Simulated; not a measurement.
A plane-wave DFT run (scalar-relativistic PAW potentials unless the input names others): input and command.

```yaml
crystal:
  lattice:
    - [3.6695508617, 0.0, 0.0]
    - [-1.8347754308, 3.1779242667, 0.0]
    - [0.0, 0.0, 6.1775923291]
  atoms:
    - { symbol: Sr, position: [0.3333333333, 0.6666666667, 0.25] }
    - { symbol: Sr, position: [0.6666666667, 0.3333333333, 0.75] }
basis:
  ecutwfc: 500
kpoints:
  mp_grid: { grid: [12, 12, 8] }
hamiltonian:
  xc: r2scan
scf:
  occupations: { method: gaussian, width: 0.1 }
  max_iter: 80
output:
  forces: true
  eigenvalues: true
  stress: true
magnetization:
  spin_polarized: 2.5
```

```bash
dft run input.yaml --threads 1 --pin off --max-ram 1331MiB --backend cpu --events-out ev --progress --plain --runs-dir out
```

What will the program do with this input?

The program refuses it, because of a value of the wrong type (magnetization.spin_polarized: not typed → 2.5). Without that key it is accepted.

Abridged log:
```
Error: YAML parse error: error: line 23 column 19: invalid boolean (strict mode expects true/false)
  --> <input>:23:19
   |
21 |   stress: true
22 | magnetization:
23 |   spin_polarized: 2.5
   |                   ^ invalid boolean (strict mode expects true/false)
```